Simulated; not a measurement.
# SiO2: a test of stability by relaxation

This session takes SiO2 and sets out to break the symmetry and see whether a relaxation comes back.

Method: DFT r2SCAN, scalar-relativistic, plane waves, PAW.

2 further runs of the same task are left out: 2 set aside as unsound or not needed.

## (1) The structure to begin with

It takes space group I-42d (No. 122, tetragonal). The conventional cell has a = 4.946 Å, b = 4.946 Å, c = 7.313 Å, α = 90.00°, β = 90.00°, γ = 90.00°. Around Si (site symmetry -4) lie 4 O at 1.61 Å. O (site symmetry 2) has 2 Si at 1.61 Å in its first shell of neighbours.

Structure file:

```cif
data_structure
_symmetry_space_group_name_H-M 'P 1'
_symmetry_Int_Tables_number 1
_cell_length_a 4.9465
_cell_length_b 4.9465
_cell_length_c 7.3127
_cell_angle_alpha 90.000
_cell_angle_beta 90.000
_cell_angle_gamma 90.000
_cell_volume 178.93
loop_
_atom_site_label
_atom_site_type_symbol
_atom_site_fract_x
_atom_site_fract_y
_atom_site_fract_z
_atom_site_occupancy
Si1 Si 0.00000 0.00000 0.00000 1
Si2 Si 0.50000 0.50000 0.50000 1
Si3 Si 0.00000 0.50000 0.25000 1
Si4 Si 0.50000 0.00000 0.75000 1
O1 O 0.90183 0.25000 0.12500 1
O2 O 0.40183 0.75000 0.62500 1
O3 O 0.25000 0.40183 0.37500 1
O4 O 0.75000 0.90183 0.87500 1
O5 O 0.09817 0.75000 0.12500 1
O6 O 0.59817 0.25000 0.62500 1
O7 O 0.75000 0.59817 0.37500 1
O8 O 0.25000 0.09817 0.87500 1
```

It is built from the cell relaxed beforehand with the same method (14.91 Å³/atom).

## (2) Zero of the scan

input.yaml

```yaml
crystal:
  lattice:
    - [0.0, -4.9464892066, 0.0]
    - [-4.9464892066, 0.0, 0.0]
    - [0.0, 0.0, -7.3127144138]
  atoms:
    - { symbol: Si, position: [0.0, 0.0, 0.0] }
    - { symbol: Si, position: [0.5, 0.5, 0.5] }
    - { symbol: Si, position: [0.0, 0.5, 0.25] }
    - { symbol: Si, position: [0.5, 1.0, 0.75] }
    - { symbol: O, position: [0.9018335122, 0.25, 0.125] }
    - { symbol: O, position: [0.4018335122, 0.75, 0.625] }
    - { symbol: O, position: [0.25, 0.4018335122, 0.375] }
    - { symbol: O, position: [0.75, 0.9018335122, 0.875] }
    - { symbol: O, position: [0.0981664878, 0.75, 0.125] }
    - { symbol: O, position: [0.5981664878, 0.25, 0.625] }
    - { symbol: O, position: [0.75, 0.5981664878, 0.375] }
    - { symbol: O, position: [0.25, 0.0981664878, 0.875] }
basis:
  ecutwfc: 500
kpoints:
  mp_grid: { grid: [4, 4, 4] }
hamiltonian:
  xc: r2scan
scf:
  occupations: { method: gaussian, width: 0.05 }
output:
  forces: true
  stress: true
  eigenvalues: true
```

Started as:

```console
dft run input.yaml --threads 2 --pin off --max-ram 5120MiB --backend cpu --events-out ev --progress --plain --runs-dir out
```

Log, cut to the lines that bear on the results:

```text
Warning: RAYON_NUM_THREADS=2 ignored (pool sized by the plan → 2); use --threads N
[...]
Pseudopotentials: kind: paw
Pseudopotential: Si, paw, valence charge 4, recommended cutoff 500 eV (meta_gga), Si.paw
Pseudopotential: O, paw, valence charge 6, recommended cutoff 500 eV (meta_gga), O.paw
Functional definition: r2SCAN
[...]
Crystal: 12 atoms, lattice volume = 178.926 Å³
Basis set: ecut = 500 eV, 4511 PW (Γ), exchange–correlation on 160×160×216 points (64 copies of the dense FFT grid, shifted against one another)
Bands: 44, of which v1, the nominal top of the filled ones, is band 32 counted from 1 (31 counted from 0)
Symmetry: 16 space group operations
[...]
E sigma→0 (E₀):  -7120.317160 eV
Fermi energy:    3.628108 eV
[...]
--- Forces (eV/Å), atoms counted from 1 ---
  atom   1  Si     0.00000000    -0.00000000     0.00000000
  atom   2  Si     0.00000000    -0.00000000    -0.00000000
  atom   3  Si     0.00000000     0.00000000     0.00000000
  atom   4  Si     0.00000000     0.00000000     0.00000000
  atom   5  O     -0.00000000    -0.00058651     0.00000000
  atom   6  O     -0.00000000    -0.00058651     0.00000000
  atom   7  O     -0.00058651    -0.00000000     0.00000000
  atom   8  O     -0.00058651    -0.00000000    -0.00000000
[...]
--- Stress (GPa, compression-positive) ---
       -0.006244       0.000000       0.000000
        0.000000      -0.006244      -0.000000
        0.000000       0.000000       0.003361
  P = ⅓ Tr σ = -0.0030 GPa (-0.030 kbar)
--- Band table (eV; the first three rows and the last of 18) ---
[...]
```

Run time: 10 s. Hardware: 2 threads of Intel Xeon Platinum 8259CL at 2.50GHz (Skylake/Cascade Lake), shared host; peak memory 0.78 GiB.

The cell is repeated 2 times, 12 atoms in all. The reference gives a free energy of -7120.3172 eV, pressure 0.00 GPa, largest force 0.001 eV/Å and gap on the mesh 6.56 eV.

## (3) The disturbance

Cell sheared at random, sigma 0.03, atoms nudged by 0.01 Å. Displacements in the unstrained cell, with the mean shift removed:

```
atom  ux (Å)  uy (Å)  uz (Å)
 Si1  -0.008  -0.009   0.005
 Si2   0.003  -0.002   0.005
 Si3   0.016   0.006  -0.001
 Si4   0.008   0.005  -0.001
  O5   0.007   0.013   0.011
  O6   0.002  -0.012  -0.009
  O7   0.009   0.001   0.002
  O8   0.004  -0.013   0.000
  O9   0.002   0.001  -0.015
 O10  -0.017  -0.001  -0.004
 O11  -0.011   0.000  -0.009
 O12  -0.015   0.010   0.017
```

Strain (xx, yy, zz, yz, xz, xy; engineering shear): (-0.0683, 0.0732, -0.0048, -0.0318, -0.0372, 0.0073).

## (4) Single point of the disturbed structure

input.yaml

```yaml
crystal:
  lattice:
    - [-0.0179694556, -5.3083794072, 0.078662349]
    - [-4.608521102, -0.0179694556, 0.0919776015]
    - [0.1359764278, 0.1162916302, -7.2773488346]
  atoms:
    - { symbol: Si, position: [0.0017778966, 0.0016577764, -0.0006763733] }
    - { symbol: Si, position: [0.5003471469, 0.4993630899, 0.499325332] }
    - { symbol: Si, position: [-0.0013115913, 0.4967734564, 0.2501562849] }
    - { symbol: Si, position: [0.498946384, 0.9983222258, 0.7501984654] }
    - { symbol: O, position: [0.8992408683, 0.2486110302, 0.1235152729] }
    - { symbol: O, position: [0.4042289083, 0.7496259571, 0.6261990616] }
    - { symbol: O, position: [0.2497967564, 0.3999970254, 0.3746777097] }
    - { symbol: O, position: [0.7525670682, 0.9009315115, 0.8750675445] }
    - { symbol: O, position: [0.098062618, 0.7495876733, 0.1270402756] }
    - { symbol: O, position: [0.5982718939, 0.2534538414, 0.6255979956] }
    - { symbol: O, position: [0.7500027235, 0.6003781878, 0.3762709603] }
    - { symbol: O, position: [0.2480693272, 0.1012982247, 0.8726274708] }
basis:
  ecutwfc: 500
kpoints:
  mp_grid: { grid: [4, 4, 4] }
hamiltonian:
  xc: r2scan
scf:
  occupations: { method: gaussian, width: 0.05 }
output:
  forces: true
  stress: true
  eigenvalues: true
  write_density: true
  write_potential: true
  elf: true
  volumetric_format: npy
```

Started as:

```console
dft run input.yaml --threads 2 --pin off --max-ram 5120MiB --backend cpu --events-out ev --progress --plain --runs-dir out
```

Log:

```text
Warning: RAYON_NUM_THREADS=2 ignored (pool sized by the plan → 2); use --threads N
Engine: dft, x86_64-unknown-linux-gnu
Pseudopotentials: kind: paw
Pseudopotential: Si, paw, valence charge 4, recommended cutoff 500 eV (meta_gga), Si.paw
Pseudopotential: O, paw, valence charge 6, recommended cutoff 500 eV (meta_gga), O.paw
Functional definition: r2SCAN
  parameter k0 = 0.174
  parameter k1 = 0.065
  parameter a1 = 4.9479
  exchange = r2scan_x(k0 = k0, k1 = k1, a1 = a1)
  correlation = r2scan_c
Crystal: 12 atoms, lattice volume = 177.921 Å³
Basis set: ecut = 500 eV, 4527 PW (Γ), exchange–correlation on 160×144×216 points (64 copies of the dense FFT grid, shifted against one another)
Bands: 44, of which v1, the nominal top of the filled ones, is band 32 counted from 1 (31 counted from 0)
Symmetry: 1 space group operations
Space group: P1 (ITA 1), of the structure as read, at distance tolerance 5.6e-5 Å
k-points: 36 of 64 (time reversal used)
Non-local potential: Si, projectors of the file, l = 0: 2, l = 1: 2, l = 2: 2
Non-local potential: O, projectors of the file, l = 0: 2, l = 1: 2, l = 2: 1
PAW form: soft (Blöchl's): semilocal exchange-correlation on the pseudo side does not see the compensation charge
PAW frozen core: Si, regenerated for the run's functional (the file was generated under x = pbe(κ = 0.804, μ = 0.2195149727645171), c = pbe(β = 0.06672455060314922))
PAW frozen core: O, regenerated for the run's functional (the file was generated under x = pbe(κ = 0.804, μ = 0.2195149727645171), c = pbe(β = 0.06672455060314922))
PAW one-centre angular grid: Si, 302 points (default); XC on 160 Gauss nodes
PAW one-centre angular grid: O, 302 points (default); XC on 160 Gauss nodes
Initial density: superposition of atomic densities (neutral atoms: chi_scale 0, normalization atom), corrected by the library's trained network
Initial wavefunctions: pseudopotential atomic-orbital guess
Functional: x = r2scan, c = r2scan; τ floored in thin density (d = 2e-4 eV/Å³)
SCF iter   1: F=—  HF=-7118.359404 eV  |F-HF|=—  |Δ(HF+E_count)|=         —  Δρ=7.15e-3  dr2=8.96e-2  dr2_τ=1.11e0  ethr=1.77e-3  ⟨swp⟩=6.8  Hψ=8375  notcnv=0  defer=53
preconditioner: auto → Resta (q_TF=auto, 2.301 Å⁻¹)  ε∞=2.6  [insulator: Δε(μ)=6.177 eV  Ē_g=17.768 eV  σ=0.050 eV  W_gap=1.00  n_scr=36 (ndim 8)  ℏωp=22.3 eV  f_vac=0.243  D(μ)=0.00/eV (n_scr^D=0)  ε∞_Penn≈2.6]
SCF iter   2: F=—  HF=-7118.689233 eV  |F-HF|=—  |Δ(HF+E_count)|=   3.30e-1  Δρ=4.48e-3  dr2=2.25e-2  dr2_τ=2.10e-3  ethr=1.40e-4  ⟨swp⟩=3.0  Hψ=3408  notcnv=0  defer=223
SCF iter   3: F=—  HF=-7118.686897 eV  |F-HF|=—  |Δ(HF+E_count)|=   2.34e-3  Δρ=8.55e-4  dr2=1.06e-3  dr2_τ=2.45e-4  ethr=3.51e-5  ⟨swp⟩=2.0  Hψ=2434  notcnv=0  defer=223
SCF iter   4: F=—  HF=-7118.686856 eV  |F-HF|=—  |Δ(HF+E_count)|=   4.06e-5  Δρ=3.36e-4  dr2=1.22e-4  dr2_τ=2.81e-5  ethr=1.65e-6  ⟨swp⟩=2.0  Hψ=2369  notcnv=0  defer=223
SCF iter   5: F=—  HF=-7118.686835 eV  |F-HF|=—  |Δ(HF+E_count)|=   2.06e-5  Δρ=8.79e-5  dr2=5.53e-6  dr2_τ=1.03e-6  ethr=1.90e-7  ⟨swp⟩=2.0  Hψ=2302  notcnv=0  defer=223
SCF iter   6: F=—  HF=-7118.686912 eV  |F-HF|=—  |Δ(HF+E_count)|=   7.63e-5  Δρ=2.21e-5  dr2=8.10e-7  dr2_τ=7.35e-8  ethr=8.64e-9  ⟨swp⟩=2.0  Hψ=2447  notcnv=0  defer=223
SCF iter   7: F=—  HF=-7118.686912 eV  |F-HF|=—  |Δ(HF+E_count)|=   2.67e-7  Δρ=7.84e-6  dr2=1.06e-7  dr2_τ=1.21e-8  ethr=1.27e-9  ⟨swp⟩=2.0  Hψ=2440  notcnv=0  defer=223
SCF iter   8: F=-7118.686912 eV  HF=-7118.686912 eV  |F-HF|=2.56e-9  |Δ(HF+E_count)|=   5.96e-8  Δρ=3.24e-6  dr2=2.02e-8  dr2_τ=9.87e-10  ethr=1.56e-10  ⟨swp⟩=16.7  Hψ=12851  notcnv=0
SCF 1 converged in 8 iterations: F = -7118.686912 eV  dr2 = 2.02e-8
SCF converged after 8 iterations
Free energy (F): -7118.686912 eV
Harris-Foulkes:  -7118.686912 eV  (|F-HF|=2.56e-9)
Internal energy: -7118.686912 eV  (E = F + TS)
E sigma→0 (E₀):  -7118.686912 eV
Fermi energy:    3.661474 eV
--- Per-component energies (eV) ---
  E_band       = -419.866771
  E_kinetic    = 1621.370928
  E_local      = -4687.409775  (includes V_loc(G=0)·N_el)
  E_nonlocal   = 473.199565
  E_hartree    = 1742.004656
  E_xc         = -800.223399
  E_vxc        = -1059.615902  (∫ρ·V_xc dr)
  E_paw        = -3367.811649  (= ΣΔE_a)
  E_vpaw       = -318.424960  (= ΣTr[D̂ρ^β])
  E_aug_tail   = 0.008588  (compensation charges beyond the density's cutoff)
  E_vtau       = 66.987312  (kinetic-family band-sum trace: ∫τ·v_τ [+ j·A + Jᵃ·Aᵃ] dr)
  E_ewald      = -2099.264566
  E_core_change = -0.561259  (= ΣΔE_core)
  E_smearing   = -0.000000  (= −TS)
  E_closure    = 0.000000  (closes the sum)
  Σ components = -7118.686912   (vs F -7118.686912, Δ=0.00e0)
--- Forces (eV/Å), atoms counted from 1 ---
  atom   1  Si     1.75475084    -1.41838187     4.05973928
  atom   2  Si     0.69198664    -1.15314659     4.22201921
  atom   3  Si    -2.57608393    -0.35589650    -4.08291740
  atom   4  Si    -3.18206328    -1.08242033    -4.27468381
  atom   5  O     -0.08507853     1.55887477     0.06708923
  atom   6  O      0.89642815     1.78536306     0.95853140
  atom   7  O     -0.12632280     0.22000126     0.33349117
  atom   8  O     -0.17608475     0.62531473     0.63230737
  atom   9  O      0.19390157    -0.26168644    -0.15468137
  atom  10  O      1.35766926    -0.30992736    -1.00641182
  atom  11  O      0.65510978     0.20003094    -0.20471520
  atom  12  O      0.59577502     0.19190479    -0.54974672
  max |Σ_I F_I| component: 3.05e-5 eV/Å
--- Stress (GPa, compression-positive) ---
       18.137648      -0.493761       8.762710
       -0.493760     -15.500245       4.563573
        8.762725       4.563577       3.396571
  P = ⅓ Tr σ = 2.0113 GPa (20.113 kbar)
--- Band table (eV; the first three rows and the last of 36) ---
  k-point 0: bands = ["-20.1547", "-19.7753", "-18.2188", "-18.1890", "-18.1306", "-17.4709", "-17.1951", "-17.1148", "-8.9159", "-7.2516", "-6.1698", "-5.3941", "-5.0645", "-5.0516", "-4.8652", "-4.0367", "-2.8076", "-2.4283", "-2.3586", "-2.0827", "-1.6359", "-1.4071", "-1.3733", "-1.1209", "-0.9750", "-0.7613", "-0.5569", "-0.1950", "-0.1896", "0.3086", "0.4008", "0.6020", "6.7209", "9.3705", "10.0813", "10.3143", "11.2669", "11.5372", "11.5516", "11.9540", "12.6942", "12.7904", "12.8441", "13.1866"]
  k-point 1: bands = ["-20.1095", "-19.8450", "-18.2316", "-18.2034", "-17.9978", "-17.5475", "-17.1917", "-17.1276", "-8.7471", "-7.6633", "-5.8119", "-5.3673", "-5.1112", "-5.0213", "-4.8769", "-4.2316", "-2.7139", "-2.3266", "-2.2628", "-2.1916", "-1.6608", "-1.4622", "-1.3808", "-1.0678", "-0.9812", "-0.8889", "-0.4538", "-0.2096", "-0.1334", "0.2228", "0.4214", "0.5635", "7.0268", "8.7981", "10.1541", "10.3823", "11.3136", "11.5169", "11.5874", "11.9407", "12.4312", "12.6666", "12.7917", "13.1942"]
  k-point 2: bands = ["-19.9934", "-19.9842", "-18.2349", "-18.2090", "-17.7724", "-17.7380", "-17.1874", "-17.1399", "-8.3084", "-8.2625", "-5.3896", "-5.3590", "-5.1974", "-5.1819", "-4.6112", "-4.5890", "-2.4753", "-2.4590", "-2.2181", "-2.1639", "-1.6403", "-1.6227", "-1.1917", "-1.1674", "-1.0086", "-0.9765", "-0.2953", "-0.2901", "0.0216", "0.0374", "0.4797", "0.4872", "7.8073", "7.8326", "10.2797", "10.3316", "11.4076", "11.4431", "11.6867", "11.8098", "12.4292", "12.4588", "12.8440", "12.9392"]
  k-point 35: bands = ["-19.5878", "-19.5754", "-18.8588", "-18.8160", "-17.6193", "-17.5338", "-17.3202", "-17.2358", "-7.2078", "-7.1650", "-6.7805", "-6.7536", "-4.6104", "-4.5360", "-4.3913", "-4.3430", "-2.6492", "-2.6337", "-2.6292", "-2.6173", "-1.5115", "-1.4981", "-1.4360", "-1.4011", "-0.5354", "-0.4779", "-0.4631", "-0.4067", "0.0597", "0.0788", "0.1008", "0.1237", "10.0023", "10.0591", "10.2613", "10.3045", "10.8404", "10.9228", "11.1296", "11.1509", "12.1842", "12.3721", "12.4092", "12.4700"]
```

It took 29 s on 2 threads of Intel Xeon Platinum 8259CL at 2.50GHz (Skylake/Cascade Lake), shared host; peak memory 0.82 GiB.

Density in a lattice plane of the grid's cell (edges 5.31 and 7.28 Å, at 0.002 of the third edge), which holds Si.

Ten even steps from '0' (0.00 e/Å³) to '9' (3.00 e/Å³):
```
002333100000234321
012598420002499621
012599521012589421
001244320002333200
000011110001110000
000000000000000000
000000001110000000
000000000000000000
000000000000000000
000000000000000000
000000000000000000
000000000000000000
000000000000000000
000000000000000000
000000000000000000
000000000000000000
000000000000000000
110000000000000011
000000000000000000
000110000000001110
```
Columns run along the first of these edges and rows up along the second, over one cell in 18 and 20 even steps from the bottom left corner. Atoms in the plane (fractional): Si at (0.00, 1.00), Si at (0.50, 0.75).

ELF in the same plane.

Ten even steps from ' ' (0.00) to '@' (0.84):
```
  ::%%@@@@@@%%**::  ::**%%@@@@@@%%--
..++@@@@@@@@@@%%++::==%%@@@@@@@@@@++
..++@@@@@@@@@@@@++::++@@@@@@@@@@%%==
  --##@@@@@@@@##::..::##@@@@@@%%**::
  ..==******++::  ==  ::++++++++--  
    ............      ........      
          ..::--::..::--::..        
          ..--::::..::----::        
          ......    ..::::..        
                                    
                                    
                                    
                                    
                                    
                                    
  ..::::..                  ......  
..::----::                  ..----::
..::--::..                  ..::--::
    ..........          ............
++..::++****++--..    --++**++==....
```
Columns run along the first of these edges and rows up along the second, over one cell in 18 and 20 even steps from the bottom left corner. Atoms in the plane (fractional): Si at (0.00, 1.00), Si at (0.50, 0.75).

Both are smooth fields of the valence electrons: close to the nuclei they are not physical.

Maxima of ELF outside the ion cores: 0.87 on the O–Si line, 0.7 Å from O; 0.86 beside O, off the lines to its neighbours, 0.6 Å from O; 0.86 in the shell around O, 0.6 Å from O.

[end of part 1 of 3]
